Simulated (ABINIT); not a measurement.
**Ga2Cu in ABINIT: the effect of potentials**

Crystal: Ga2Cu.

```xyz
3
Lattice="2.8300 0.0000 0.0000 0.0000 2.8300 0.0000 0.0000 0.0000 5.8390" Properties=species:S:1:pos:R:3 pbc="T T T"
Ga    1.4150    1.4150    4.1165
Ga    1.4150    1.4150    1.7225
Cu    0.0000    0.0000    0.0000
```

Alike in all runs:

- Program: ABINIT 10.8.3 (patched build)
- Task: single point
- Functional: PBE
- k mesh: 9 × 9 × 5
- Occupations: fermi-dirac, width 0.05 eV
- Spin: no spin polarisation

```csv
potentials,cutoff,pressure (GPa),largest force (eV/Å)
SPMS NC PBE v1.0,1007 eV,?,?
JTH PAW PBE v2.0,707 eV,1.2,0.94
"unnamed-code PAW PBE default generated set, frozen core",419 eV,1.2,0.94
```

Problem. What does the run with potentials SPMS NC PBE v1.0 give?

Solution. Pressure 1.4 GPa; largest force 0.96 eV/Å.

Caveats: the atomic spheres overlap (some runs).

Time and hardware: 3 timed runs behind this (PBE single point; inputs of 3 atoms) needed 85 s to 3.4 min of wall time each, on one thread of Arm Neoverse V2. Launch command: `abinit run.abi > log 2>&1`. The hosts were shared, so the times are rough.
